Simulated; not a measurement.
## MnI2: the effect of fixed moment

MnI2:

```
I Mn
1.0
     4.16000    0.00000    0.00000
    -2.08000    3.60267    0.00000
     0.00000    0.00000    6.82000
I Mn
2 1
Direct
  0.66667 0.33333 0.75000
  0.33333 0.66667 0.25000
  0.00000 0.00000 0.00000
```

Alike in all runs:

```yaml
Program: an electronic-structure code
Task: single point
Functional: PBE
Potentials_or_basis: built-in PAW
Cutoff: "420 eV (not typed: the program's choice for these potentials)"
k_mesh: 6 × 6 × 4
Occupations: fermi-dirac, width 0.05 eV
```

```tsv
fixed moment	spin	starting moments	energy over the lowest run (meV/atom)	pressure (GPa)	largest force (eV/Å)
0	collinear spin, program default start	-	?	?	?
1	collinear spin, ferromagnetic start	[0.0, 0.0, 1.0] μB	664.1	-4.3	1.06
2	collinear spin, ferromagnetic start	[0.0, 0.0, 2.0] μB	640.0	-5.0	1.15
3	collinear spin, ferromagnetic start	[0.0, 0.0, 3.0] μB	480.1	-4.5	0.98
4	collinear spin, ferromagnetic start	[0.0, 0.0, 4.0] μB	239.8	-2.7	0.64
5	collinear spin, ferromagnetic start	[0.0, 0.0, 5.0] μB	0.0	-0.5	0.38
6	collinear spin, ferromagnetic start	[0.0, 0.0, 6.0] μB	681.8	1.9	0.28
8	collinear spin, ferromagnetic start	[0.0, 0.0, 8.0] μB	2490.0	7.7	1.40
```

**Question.** What does the run with fixed moment 0 give?

**Answer.** Energy over the lowest run 903.1 meV/atom; pressure -7.3 GPa; largest force 1.64 eV/Å.

Worked out: A parabola through the other rows of the energy over the lowest run, of slope -839 meV/atom per unit of fixed moment there, extrapolates to 1648.5 meV/atom, against the run's 903.1. A parabola through the other rows of the pressure, of slope -0.703 GPa per unit of fixed moment there, extrapolates to -4.3 GPa, against the run's -7.3. The largest force follows no smooth curve through the other rows.

Caveats: the cell's inner coordinates are idealised or old, which leaves forces on the atoms; this functional lacks dispersion, which binds the layers, so the pressure and a relaxed spacing across them are unreliable; the total moment is fixed, so each spin has its own Fermi level; the thresholds are loose for stress.

Cost: 8 timed runs behind this (PBE single point; inputs of 3 atoms) took 4.4 to 11 s of wall time each (median 8.7 s), on 2 threads of Arm Neoverse V1. Launch command: `dft run input.yaml --threads 2 --pin off --max-ram 5632MiB --backend cpu --events-out ev --progress --plain --runs-dir out`. The hosts were shared with other jobs. The program was a development build.
